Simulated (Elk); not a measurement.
**Magneto-optics of FeB (Cmcm)**

```
Fe B
1.0
     1.45245   -3.79190    0.00000
     1.45245    3.79190    0.00000
     0.00000    0.00000    2.92077
Fe B
2 2
Direct
  0.85423 0.14577 0.75000
  0.14577 0.85423 0.25000
  0.56661 0.43339 0.75000
  0.43339 0.56661 0.25000
```

Geometry: a structure from the Materials Project; nothing is relaxed.

Settings: LDA, 9×9×9 k mesh, Fermi–Dirac smearing of 0.05 eV. Elk is version 11.2.3 with local patches, all-electron APW+lo. Site moments are integrated in spheres about the atoms. Seed fields start moments on Fe1↑, Fe2↑.

Spin–orbit coupling is on, with moments along z. The ground state is converged again, to looser thresholds, on a 14×14×13 mesh, where the moments are read and the optical conductivity of independent particles is summed with a Lorentzian width of 0.3 eV and a Drude term of the same width. θ + iε = −σxy/(σxx √(1 + 4πiσxx/ω)) for light along z, polarised along x, and the spin magnetisation along +z, which has the majority spins' angular momentum along −z.

Site moments (μB): Fe1 1.42, Fe2 1.42, B3 -0.03, B4 -0.03. Cell moment 2.75 μB. Orbital moments in the spheres (μB, signed like the spin moments): Fe1 +0.021, Fe2 +0.021, B3 0.000, B4 0.000.

Problem. Where is the Kerr rotation largest under 7 eV, and what does the spectrum look like?

Solution. -0.24° at 4.1 eV.
| ħω (eV) | rotation θ (°) | ellipticity ε (°) | Re σxx (10¹⁵ s⁻¹) | ω Im σxy (10³⁰ s⁻²) |
| --- | --- | --- | --- | --- |
| 0.30 | -0.026 | +0.045 | 6.75 | +0.016 |
| 0.50 | -0.056 | +0.067 | 5.24 | +0.035 |
| 0.70 | -0.087 | +0.061 | 4.63 | +0.047 |
| 0.90 | -0.099 | +0.049 | 4.42 | +0.048 |
| 1.10 | -0.108 | +0.040 | 4.44 | +0.049 |
| 1.30 | -0.108 | +0.026 | 4.68 | +0.055 |
| 1.50 | -0.094 | +0.024 | 4.99 | +0.053 |
| 1.70 | -0.085 | +0.042 | 5.20 | +0.039 |
| 1.90 | -0.100 | +0.068 | 5.28 | +0.038 |
| 2.10 | -0.132 | +0.078 | 5.23 | +0.067 |
| 2.29 | -0.167 | +0.070 | 5.20 | +0.106 |
| 2.49 | -0.196 | +0.043 | 5.38 | +0.169 |
| 2.69 | -0.197 | +0.003 | 5.63 | +0.242 |
| 2.89 | -0.183 | -0.011 | 5.75 | +0.273 |
| 3.09 | -0.176 | -0.017 | 5.65 | +0.287 |
| 3.29 | -0.174 | -0.014 | 5.42 | +0.285 |
| 3.49 | -0.187 | -0.011 | 5.11 | +0.291 |
| 3.69 | -0.208 | -0.020 | 4.80 | +0.309 |
| 3.89 | -0.232 | -0.043 | 4.56 | +0.332 |
| 4.09 | -0.245 | -0.090 | 4.46 | +0.366 |
| 4.29 | -0.221 | -0.134 | 4.52 | +0.386 |
| 4.49 | -0.199 | -0.156 | 4.67 | +0.408 |
| 4.69 | -0.171 | -0.180 | 4.92 | +0.449 |
| 4.89 | -0.138 | -0.192 | 5.27 | +0.484 |
| 5.09 | -0.107 | -0.195 | 5.63 | +0.506 |
| 5.29 | -0.074 | -0.185 | 5.93 | +0.474 |
| 5.49 | -0.061 | -0.167 | 6.01 | +0.417 |
| 5.69 | -0.062 | -0.166 | 5.91 | +0.407 |
| 5.89 | -0.045 | -0.174 | 5.91 | +0.392 |
| 6.09 | -0.028 | -0.180 | 5.92 | +0.371 |
| 6.29 | +0.012 | -0.183 | 5.97 | +0.311 |
| 6.49 | +0.053 | -0.149 | 6.23 | +0.190 |
| 6.68 | +0.058 | -0.105 | 6.67 | +0.087 |
| 6.88 | +0.049 | -0.077 | 6.97 | +0.020 |

Elk makes no search for lower states. An unnamed-code run of the same cell ends with similar spin moments, but no second code checked the orbital moments or the optical spectrum, which moves with the basis, the empty states and the mesh. These are results for the start and cell typed. The real compound can order otherwise, in a larger cell, or not at all, since semilocal functionals at zero temperature often overstate magnetism.

The Elk run behind this (4 atoms in its input, 3 SCF iterations) needed 16 min of wall time on 2 threads of Intel Xeon 6975P-C (Granite Rapids). Command: `OMP_NUM_THREADS=2 elk`. The host was shared with other jobs, which can slow a run.
